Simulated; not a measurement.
# MoSeS: further runs

Aim: see how the results for MoSeS move with the level of theory and the settings. Levels: PBEsol, RPBE, revPBE. Tasks: relaxation of cell and atoms.

Everything below comes from runs of the program. Logs are shortened: lines on timing, memory, paths and dates and some standing lists are left out, and cuts for length are marked.

## Step 1: Starting point

The cell holds a slab with vacuum, 6 atoms: a = 3.250 Å, b = 3.250 Å, c = 22.182 Å, α = 90.00°, β = 90.00°, γ = 120.00°.

## Step 2: Relaxation of cell and atoms, PBEsol

File input.yaml:

```yaml
crystal:
  lattice:
    - [3.2498074647, 0.0, 0.0]
    - [-1.6249037323, 2.8144158218, 0.0]
    - [0.0, 0.0, 22.1820353282]
  atoms:
    - { symbol: Mo, position: [0.6666666667, 0.3333333333, 0.4502804] }
    - { symbol: Mo, position: [0.3333333333, 0.6666666667, 0.15159088] }
    - { symbol: Se, position: [0.3333333333, 0.6666666667, 0.3745676] }
    - { symbol: Se, position: [0.3333333333, 0.6666666667, 0.52593652] }
    - { symbol: S, position: [0.6666666667, 0.3333333333, 0.22068462] }
    - { symbol: S, position: [0.6666666667, 0.3333333333, 0.08254398] }
hamiltonian:
  xc: pbesol
  pseudopotentials: { kind: paw }
kpoints:
  mp_grid: { grid: [9, 9, 2] }
scf:
  occupations: { method: fermi_dirac, width: 0.05 }
output:
  forces: true
  stress: true
  eigenvalues: true
  write_density: true
  write_potential: true
  elf: true
  volumetric_format: npy
relax:
  f_tol: 0.01
  max_steps: 40
  cell: { stress_tol: 0.05 }
```

Potentials or basis: built-in PAW.

On the command line:

```sh
$ dft run input.yaml --threads 2 --pin off --max-ram 5632MiB --backend cpu --events-out ev --progress --plain --runs-dir out
```

What it wrote:

```text
Warning: RAYON_NUM_THREADS=2 ignored (pool sized by the plan → 2); use --threads N
Engine: dft, aarch64-unknown-linux-gnu
Pseudopotentials: kind: paw
Pseudopotential: Mo, paw, valence charge 14, recommended cutoff 420 eV (normal), Mo.paw
Pseudopotential: Se, paw, valence charge 16, recommended cutoff 420 eV (normal), Se.paw
Pseudopotential: S, paw, valence charge 6, recommended cutoff 420 eV (normal), S.paw
Functional definition: PBEsol
  exchange = pbesol_x
  correlation = pbesol_c
Crystal: 6 atoms, lattice volume = 202.884 Å³
Basis set: ecut = 420 eV, 4035 PW (Γ), exchange–correlation on 48×48×300 points (8 copies of the dense FFT grid, shifted against one another)
Bands: 44, of which v1, the nominal top of the filled ones, is band 36 counted from 1 (35 counted from 0)
Symmetry: 6 space group operations
Space group: P3m1 (ITA 156), of the structure as read, at distance tolerance 5.9e-5 Å
k-points: 24 of 162 (time reversal used)
Non-local potential: Mo, projectors of the file, l = 0: 3, l = 1: 2, l = 2: 2, l = 3: 1
Non-local potential: Se, projectors of the file, l = 0: 2, l = 1: 2, l = 2: 3, l = 3: 1
Non-local potential: S, projectors of the file, l = 0: 2, l = 1: 2, l = 2: 2
PAW form: soft (Blöchl's): semilocal exchange-correlation on the pseudo side does not see the compensation charge
PAW frozen core: Mo, regenerated for the run's functional, and the local potential with it (the file was generated under x = pbe(κ = 0.804, μ = 0.2195149727645171), c = pbe(β = 0.06672455060314922))
PAW frozen core: Se, regenerated for the run's functional, and the local potential with it (the file was generated under x = pbe(κ = 0.804, μ = 0.2195149727645171), c = pbe(β = 0.06672455060314922))
PAW frozen core: S, regenerated for the run's functional, and the local potential with it (the file was generated under x = pbe(κ = 0.804, μ = 0.2195149727645171), c = pbe(β = 0.06672455060314922))
PAW one-centre angular grid: Mo, 590 points (default); XC on 64 Gauss nodes
PAW one-centre angular grid: Se, 590 points (default); XC on 64 Gauss nodes
PAW one-centre angular grid: S, 110 points (default); XC on 64 Gauss nodes
Initial density: superposition of atomic densities (neutral atoms: chi_scale 0, normalization atom), corrected by the library's trained network
Initial wavefunctions: pseudopotential atomic-orbital guess
Functional: x = pbesol(κ = 0.804, μ = 0.12345679012345678), c = pbesol(β = 0.046)
SCF iter   1: F=—  HF=-22418.060416 eV  |F-HF|=—  |Δ(HF+E_count)|=         —  Δρ=5.05e-3  dr2=9.37e-2  ethr=1.77e-3  ⟨swp⟩=9.8  Hψ=4757  notcnv=0  defer=1
preconditioner: auto → Resta (q_TF=auto, 2.296 Å⁻¹)  ε∞=5.0  [insulator: Δε(μ)=0.815 eV  Ē_g=7.866 eV  σ=0.050 eV  W_gap=1.00  n_scr=34 (ndim 8)  ℏωp=15.6 eV  f_vac=0.423  D(μ)=0.00/eV (n_scr^D=0)  ε∞_Penn≈5.0  vacuum switching on, ρ_ref=4.5e-3 e/Å³]
SCF iter   2: F=—  HF=-22418.059468 eV  |F-HF|=—  |Δ(HF+E_count)|=   9.47e-4  Δρ=2.72e-3  dr2=2.23e-2  ethr=1.30e-4  ⟨swp⟩=2.5  Hψ=1753  notcnv=0  defer=46
SCF iter   3: F=—  HF=-22418.059406 eV  |F-HF|=—  |Δ(HF+E_count)|=   6.28e-5  Δρ=1.58e-3  dr2=3.55e-3  ethr=3.10e-5  ⟨swp⟩=2.0  Hψ=1253  notcnv=0  defer=46
SCF iter   4: F=—  HF=-22418.060344 eV  |F-HF|=—  |Δ(HF+E_count)|=   9.38e-4  Δρ=5.19e-4  dr2=1.01e-3  ethr=4.94e-6  ⟨swp⟩=2.0  Hψ=1442  notcnv=0  defer=46
SCF iter   5: F=—  HF=-22418.060340 eV  |F-HF|=—  |Δ(HF+E_count)|=   3.73e-6  Δρ=1.47e-4  dr2=8.65e-5  ethr=1.40e-6  ⟨swp⟩=2.0  Hψ=1271  notcnv=0  defer=46
SCF iter   6: F=—  HF=-22418.060188 eV  |F-HF|=—  |Δ(HF+E_count)|=   1.52e-4  Δρ=7.24e-5  dr2=3.25e-5  ethr=1.20e-7  ⟨swp⟩=2.2  Hψ=1508  notcnv=0  defer=46
SCF iter   7: F=—  HF=-22418.060186 eV  |F-HF|=—  |Δ(HF+E_count)|=   2.14e-6  Δρ=4.05e-5  dr2=9.20e-6  ethr=4.51e-8  ⟨swp⟩=2.0  Hψ=1271  notcnv=0  defer=46
[... 87 lines left out ...]
basis re-selected at this cell: Δ(F+E_penalty+E_count) = +4.215e-4 eV, ΔP = +0.001 GPa vs the last step (what re-selecting the basis moved, of the pressure what is left beyond the Pulay correction that the steps carried, after the strain that the cell walked since its last selection, with what the two solves' SCF thresholds leave and, on support functions, any second-order correction that the steps lacked; it is no measure of the basis error at this ecutwfc). This SCF's stress stands 9.96e-3 GPa from its target on what of the cell is left free (relax.cell.stress_tol is 5.00e-2 GPa) and its largest allowed force component is 5.33e-3 eV/Å (relax.f_tol is 1.00e-2 eV/Å): within both
WARN: The output density's exchange-correlation potential varies sharply where the density is thin. Do not read a vacuum level from v_tot or v_xc, or from such a field of the output density. On a cell that repeats whose density bears no net charge and no dipole along the vacuum's axis use v_es (v_loc + v_h of the components); under efield.dipole_correction with no amplitude use v_es + v_field, which holds any external_charges[].barrier, or the levels of the report's work_function block, which leave it out; under a non-zero efield.amplitude the vacuum is tilted and has no level; on a cell that repeats and bears such a dipole with no correction it is tilted too, and efield.dipole_correction with no amplitude gives each side of its ramp a level where efield: is served; in a cell that repeats whose density bears a net charge (total_charge, or a fill off its count) it is curved and has none; of a slab under crystal.periodic whose density bears no net charge use v_es, which has a level on each side, short of where the two are joined; of another it falls or rises all the way out and has none; of a slab beside external_charges read slab_vacuum_level instead, which it has where they leave it neutral. The grid or the basis barely resolves most such structure, and the values can differ between equally converged runs; as a rule a tighter scf.convergence.dr2_threshold does not remove it. Where the density itself ripples (under the LDA too) a higher basis.ecutwfc lessens it. The files hold the spikes' plane waves up to the density's cutoff. Files: v_tot_of_output_density and the like, and their columns of v_z.tsv (output.write_potential); v_xc_of_output_density and the like, and their columns of v_comp_z.tsv (output.write_potential_components). Measured: with its Gaussian average of σ = 0.25 Å subtracted twice, the exchange-correlation potential is over 0.1 eV at 373 of the grid points where the equally averaged density (valence and model cores) is under 1e-3 e/Å³, and 0.479 eV at the most among them, at an averaged density of 9.1e-8 e/Å³. See output.write_potential in the manual, Limitations
SCF converged after 7 iterations
Free energy (F): -22418.105078 eV
Harris-Foulkes:  -22418.105078 eV  (|F-HF|=9.09e-11)
Internal energy: -22418.105070 eV  (E = F + TS)
E sigma→0 (E₀):  -22418.105074 eV
Entropy (-TS):   -0.000008 eV (-0.001 meV/atom)
Fermi energy:    4.859843 eV
--- Per-component energies (eV) ---
  E_band       = -1490.064606
  E_kinetic    = 1336.830532
  E_local      = -52512.036311  (includes V_loc(G=0)·N_el)
  E_nonlocal   = -838.563286
  E_hartree    = 25609.589988
  E_xc         = -766.025416
  E_vxc        = -830.879877  (∫ρ·V_xc dr)
  E_paw        = -11191.625578  (= ΣΔE_a)
  E_vpaw       = 135.405820  (= ΣTr[D̂ρ^β])
  E_aug_tail   = -0.001140  (compensation charges beyond the density's cutoff)
  E_ewald      = 15941.166744
  E_core_change = 2.559398  (= ΣΔE_core)
  E_smearing   = -0.000008  (= −TS)
  E_closure    = -0.000000  (closes the sum)
  Σ components = -22418.105078   (vs F -22418.105078, Δ=0.00e0)
--- Forces (eV/Å), atoms counted from 1 ---
  atom   1  Mo     0.00000000     0.00000000    -0.00010652
  atom   2  Mo     0.00000000    -0.00000000    -0.00078831
  atom   3  Se    -0.00000000     0.00000000    -0.00164126
  atom   4  Se    -0.00000000     0.00000000     0.00133424
  atom   5  S      0.00000000     0.00000000    -0.00412651
  atom   6  S      0.00000000    -0.00000000     0.00532891
  max |Σ_I F_I| component: 5.44e-7 eV/Å
--- Stress (GPa, compression-positive) ---
        0.005209      -0.000000       0.000000
       -0.000000       0.005209      -0.000000
        0.000000      -0.000000      -0.009956
  P = ⅓ Tr σ = 0.0002 GPa (0.002 kbar)
--- Band table (eV; the first three rows and the last of 24) ---
  k-point 0: bands = ["-57.0072", "-56.2237", "-43.0258", "-43.0258", "-43.0159", "-43.0159", "-42.9876", "-42.9876", "-42.9738", "-42.9738", "-42.9732", "-42.9578", "-31.1717", "-30.9823", "-30.9823", "-30.4775", "-30.1793", "-30.1793", "-10.3485", "-10.1542", "-9.1852", "-8.8977", "-1.9907", "-1.2588", "1.0173", "1.0173", "1.6299", "2.1512", "2.1512", "2.3981", "2.3981", "2.6814", "3.4608", "3.4608", "3.6792", "4.3225", "6.4878", "6.4878", "6.8090", "6.8090", "7.5884", "7.5884", "7.8090", "7.8090"]
  k-point 1: bands = ["-57.0072", "-56.2237", "-43.0258", "-43.0258", "-43.0159", "-43.0159", "-42.9876", "-42.9876", "-42.9738", "-42.9738", "-42.9731", "-42.9578", "-31.1717", "-30.9823", "-30.9823", "-30.4775", "-30.1793", "-30.1793", "-10.3485", "-10.1542", "-9.1852", "-8.8977", "-1.9907", "-1.2588", "1.0173", "1.0173", "1.6299", "2.1512", "2.1512", "2.3981", "2.3981", "2.6814", "3.4608", "3.4608", "3.6792", "4.3225", "6.4878", "6.4878", "6.8091", "6.8091", "7.5884", "7.5884", "7.8090", "7.8090"]
  k-point 2: bands = ["-57.0031", "-56.2196", "-43.0258", "-43.0251", "-43.0159", "-43.0152", "-42.9878", "-42.9877", "-42.9740", "-42.9739", "-42.9728", "-42.9574", "-31.1633", "-31.0253", "-30.9921", "-30.4682", "-30.2216", "-30.1889", "-10.1687", "-9.9649", "-9.0777", "-8.8264", "-1.7922", "-1.0378", "0.6428", "1.1550", "1.2041", "1.8696", "1.8801", "1.9362", "2.5905", "2.7609", "3.1650", "3.4929", "3.6763", "4.1309", "6.3133", "6.4384", "6.6049", "6.7979", "7.0547", "7.1436", "7.5303", "7.8368"]
  k-point 23: bands = ["-56.9675", "-56.1847", "-43.0226", "-43.0221", "-43.0125", "-43.0121", "-42.9896", "-42.9888", "-42.9757", "-42.9749", "-42.9698", "-42.9544", "-31.2537", "-31.2093", "-31.0903", "-30.4446", "-30.4037", "-30.3877", "-8.2339", "-8.0929", "-7.7671", "-7.7366", "-1.6744", "-0.9702", "-0.8447", "-0.4605", "-0.3429", "0.1671", "0.1711", "0.7653", "1.0989", "1.1612", "1.7687", "2.0992", "3.7032", "4.4157", "5.2969", "6.2301", "6.6075", "7.0925", "7.2982", "7.7065", "8.5629", "9.1708"]
--- Relaxed structure (5 steps of the walk, 4 accepted, 1 SCFs on fresh bases) ---
  F+E_penalty+E_count = -22418.10507756 eV   max|allowed force component| = 5.329e-3 eV/Å   (the final SCF, on the basis selected at the relaxed cell)
  cell:  # Å, volume = 195.9484 Å³
    - [3.2022421414615034, -2.8445016635812534e-11, 2.200338208630156e-19]
    - [-1.6011210707061176, 2.773223043588966, -6.443037450630046e-19]
    - [1.5018729696174867e-18, -4.211022887714093e-18, 22.064934969694704]
  atoms:
    - { symbol: Mo, position: [0.6666666666666666, 0.33333333333333326, 0.4463390959357021] }
    - { symbol: Mo, position: [0.33333333333333337, 0.6666666666666666, 0.15552353168546365] }
    - { symbol: Se, position: [0.33333333333333337, 0.6666666666666666, 0.36978564302630385] }
    - { symbol: Se, position: [0.33333333333333337, 0.6666666666666666, 0.5228030607556361] }
    - { symbol: S, position: [0.6666666666666666, 0.33333333333333326, 0.22531062484876094] }
    - { symbol: S, position: [0.6666666666666666, 0.33333333333333326, 0.08584204374813371] }
```

Wall time 77 s (2 threads of Arm Neoverse V2, shared host); peak memory 0.55 GiB.

What came out:

```yaml
Free_energy: -22418.1051 eV
Relaxed_volume: 32.66 Å³/atom
Relaxed_cell: a = 3.202 Å, b = 3.202 Å, c = 22.065 Å, α = 90.00°, β = 90.00°, γ = 120.00°
Space_group_after_relaxing_to_0.05_Å: P3m1 (No. 156)
Energy_gained_by_relaxing: 7.5 meV/atom
Ionic_steps: 5
Largest_force_after_relaxing: 0.005 eV/Å
Band_gap_on_the_k_mesh: 0.88 eV, direct
```

Forces on the atoms (eV/Å):
```
Mo   0.000  0.000  0.000
Mo   0.000  0.000 -0.001
Se   0.000  0.000 -0.002
Se   0.000  0.000  0.001
S    0.000  0.000 -0.004
S    0.000  0.000  0.005
```

The path:
| step | energy change (eV) | largest force (eV/Å) | volume (Å³) |
| --- | --- | --- | --- |
| 1 | 0.0000 | 0.1748 | 202.88 |
| 2 | -0.0441 | 0.1064 | 196.66 |
| 3 | -0.0452 | 0.0301 | 195.79 |
| 4 | -0.0453 | 0.0054 | 195.95 |
| 5 | -0.0449 | 0.0053 | 195.95 |

Final structure:
```
Mo Se S
1.0
     3.20224    0.00000    0.00000
    -1.60112    2.77322    0.00000
     0.00000    0.00000   22.06493
Mo Se S
2 2 2
Direct
  0.66667 0.33333 0.44634
  0.33333 0.66667 0.15552
  0.33333 0.66667 0.36979
  0.33333 0.66667 0.52280
  0.66667 0.33333 0.22531
  0.66667 0.33333 0.08584
```

Levels at points of the mesh, in eV from the valence-band top:
| k point | band 33 | band 34 | band 35 | band 36 | band 37 | band 38 | band 39 | band 40 |
| --- | --- | --- | --- | --- | --- | --- | --- | --- |
| (0.00, 0.00, 0.00) | -0.95 | -0.95 | -0.74 | -0.09 | 2.07 | 2.07 | 2.39 | 2.39 |
| (0.00, 0.00, -0.50) | -0.95 | -0.95 | -0.74 | -0.09 | 2.07 | 2.07 | 2.39 | 2.39 |

Caveat: odd divisions of the mesh miss points on the zone boundary, where band edges often lie, so the gap on the mesh can be too wide; the plane-wave basis is chosen anew once the cell has moved, so the energies of steps on either side of that aren't comparable; the PAW data sets come from PBE, with cores solved anew for the run's functional, which leaves a small shift of forces and pressure; without dispersion, layers of such crystals drift apart on relaxing, which shifts levels and gaps; volumes and pressures include the vacuum.

## Step 3: Relaxation of cell and atoms, RPBE

input.yaml: that of step 2 with these lines changed.

```diff
@@ -13,3 +13,3 @@
 hamiltonian:
-  xc: pbesol
+  xc: rpbe
   pseudopotentials: { kind: paw }
@@ -23,6 +23,2 @@
   eigenvalues: true
-  write_density: true
-  write_potential: true
-  elf: true
-  volumetric_format: npy
 relax:
```

Potentials or basis: built-in PAW.

On the command line:

```sh
$ dft run input.yaml --threads 2 --pin off --max-ram 5632MiB --backend cpu --events-out ev --progress --plain --runs-dir out
```

Wall time 1.7 min (2 threads of Arm Neoverse V2, shared host); peak memory 0.57 GiB.

It converged, with:

```
Free energy                            : -22691.9604 eV
Relaxed volume                         : 36.32 Å³/atom
Relaxed cell                           : a = 3.277 Å, b = 3.277 Å, c = 23.439 Å, α = 90.00°, β = 90.00°, γ = 120.00°
Space group after relaxing (to 0.05 Å) : P3m1 (No. 156)
Energy gained by relaxing              : 17.7 meV/atom
Ionic steps                            : 9
Band gap on the k mesh                 : 0.54 eV, direct
```

Step by step:
| step | energy change (eV) | largest force (eV/Å) | volume (Å³) |
| --- | --- | --- | --- |
| 1 | 0.0000 | 0.4410 | 202.88 |
| 2 | -0.0664 | 0.2088 | 213.59 |
| 3 | -0.0942 | 0.0885 | 212.40 |
| 4 | -0.1014 | 0.0748 | 214.21 |
| 5 | -0.1042 | 0.0268 | 215.82 |
| 6 | -0.1050 | 0.0049 | 217.11 |
| 7 | -0.1051 | 0.0018 | 217.71 |
| 8 | -0.1051 | 0.0002 | 217.93 |
| 9 | -0.1064 | 0.0004 | 217.93 |

Final structure:
```
CELL_PARAMETERS angstrom
3.27661 0.00000 0.00000
-1.63831 2.83763 0.00000
0.00000 0.00000 23.43916
ATOMIC_POSITIONS crystal
Mo 0.66667 0.33333 0.48143
Mo 0.33333 0.66667 0.12044
Se 0.33333 0.66667 0.40910
Se 0.33333 0.66667 0.55376
S 0.66667 0.33333 0.18629
S 0.66667 0.33333 0.05459
```

Levels at points of the mesh, in eV from the valence-band top:
| k point | band 32 | band 33 | band 34 | band 35 | band 36 | band 37 | band 38 | band 39 | band 40 | band 41 |
| --- | --- | --- | --- | --- | --- | --- | --- | --- | --- | --- |
| (0.00, 0.00, 0.00) | -2.01 | -1.05 | -1.05 | -0.56 | -0.44 | 1.75 | 1.75 | 2.04 | 2.04 | 2.90 |
| (0.00, 0.00, -0.50) | -2.01 | -1.05 | -1.05 | -0.56 | -0.44 | 1.75 | 1.75 | 2.04 | 2.04 | 2.90 |

Caveat: odd divisions of the mesh miss points on the zone boundary, where band edges often lie, so the gap on the mesh can be too wide; the plane-wave basis is chosen anew once the cell has moved, so the energies of steps on either side of that aren't comparable; the PAW data sets come from PBE, with cores solved anew for the run's functional, which leaves a small shift of forces and pressure; without dispersion, layers of such crystals drift apart on relaxing, which shifts levels and gaps; volumes and pressures include the vacuum.

## Step 4: Relaxation of cell and atoms, revPBE

input.yaml: that of step 3 with these lines changed.

```diff
@@ -13,3 +13,3 @@
 hamiltonian:
-  xc: rpbe
+  xc: revpbe
   pseudopotentials: { kind: paw }
@@ -23,2 +23,6 @@
   eigenvalues: true
+  write_density: true
+  write_potential: true
+  elf: true
+  volumetric_format: npy
 relax:
```

On the command line:

```sh
$ dft run input.yaml --threads 2 --pin off --max-ram 5632MiB --backend cpu --events-out ev --progress --plain --runs-dir out
```

It took 2.1 min on 2 threads of Arm Neoverse V2, shared host; peak memory 0.58 GiB.

It converged, with:

```yaml
Free_energy: -22682.5244 eV
Relaxed_volume: 36.68 Å³/atom
Relaxed_cell: a = 3.270 Å, b = 3.270 Å, c = 23.771 Å, α = 90.00°, β = 90.00°, γ = 120.00°
Space_group_after_relaxing_to_0.05_Å: P3m1 (No. 156)
Energy_gained_by_relaxing: 15.3 meV/atom
Ionic_steps: 10
Band_gap_on_the_k_mesh: 0.56 eV, direct
```

The path:
| step | energy change (eV) | largest force (eV/Å) | volume (Å³) |
| --- | --- | --- | --- |
| 1 | 0.0000 | 0.3905 | 202.88 |
| 2 | -0.0529 | 0.2103 | 211.48 |
| 3 | -0.0754 | 0.0966 | 211.06 |
| 4 | -0.0842 | 0.1258 | 213.73 |
| 5 | -0.0883 | 0.0357 | 215.51 |
| 6 | -0.0898 | 0.0067 | 217.52 |
| 7 | -0.0901 | 0.0024 | 218.79 |
| 8 | -0.0902 | 0.0017 | 219.64 |
| 9 | -0.0902 | 0.0003 | 220.09 |
| 10 | -0.0917 | 0.0003 | 220.09 |

Final structure:
```yaml
crystal:
  lattice:
    - [3.26975, 0.00000, 0.00000]
    - [-1.63487, 2.83168, 0.00000]
    - [0.00000, 0.00000, 23.77065]
  atoms:
    - { symbol: Mo, position: [0.66667, 0.33333, 0.49248] }
    - { symbol: Mo, position: [0.33333, 0.66667, 0.10939] }
    - { symbol: Se, position: [0.33333, 0.66667, 0.42119] }
    - { symbol: Se, position: [0.33333, 0.66667, 0.56378] }
    - { symbol: S, position: [0.66667, 0.33333, 0.17429] }
    - { symbol: S, position: [0.66667, 0.33333, 0.04448] }
```

Levels at points of the mesh, in eV from the valence-band top:
```tsv
k point	band 33	band 34	band 35	band 36	band 37	band 38	band 39	band 40
(0.00, 0.00, 0.00)	-1.04	-1.04	-0.55	-0.46	1.77	1.77	2.06	2.06
(0.00, 0.00, -0.50)	-1.04	-1.04	-0.55	-0.46	1.77	1.77	2.06	2.06
```

Caveat: odd divisions of the mesh miss points on the zone boundary, where band edges often lie, so the gap on the mesh can be too wide; the plane-wave basis is chosen anew once the cell has moved, so the energies of steps on either side of that aren't comparable; the PAW data sets come from PBE, with cores solved anew for the run's functional, which leaves a small shift of forces and pressure; without dispersion, layers of such crystals drift apart on relaxing, which shifts levels and gaps; volumes and pressures include the vacuum.

## Step 5: Overview

```tsv
level	gap on the mesh (eV)	relaxed volume (Å³/atom)
PBEsol	0.88	32.66
RPBE	0.54	36.32
revPBE	0.56	36.68
```

Alike in all rows: task relaxation of cell and atoms; potentials or basis built-in PAW; no spin polarisation; cell relaxed; k mesh 9 × 9 × 2; cutoff (eV) 420; smearing fermi-dirac 0.05 eV.

Caveats: odd divisions of the mesh miss points on the zone boundary, where band edges often lie, so the gap on the mesh can be too wide; the plane-wave basis is chosen anew once the cell has moved, so the energies of steps on either side of that aren't comparable; the PAW data sets come from PBE, with cores solved anew for the run's functional, which leaves a small shift of forces and pressure; without dispersion, layers of such crystals drift apart on relaxing, which shifts levels and gaps; volumes and pressures include the vacuum.

Absolute energies hang on the potentials; compare differences alone.
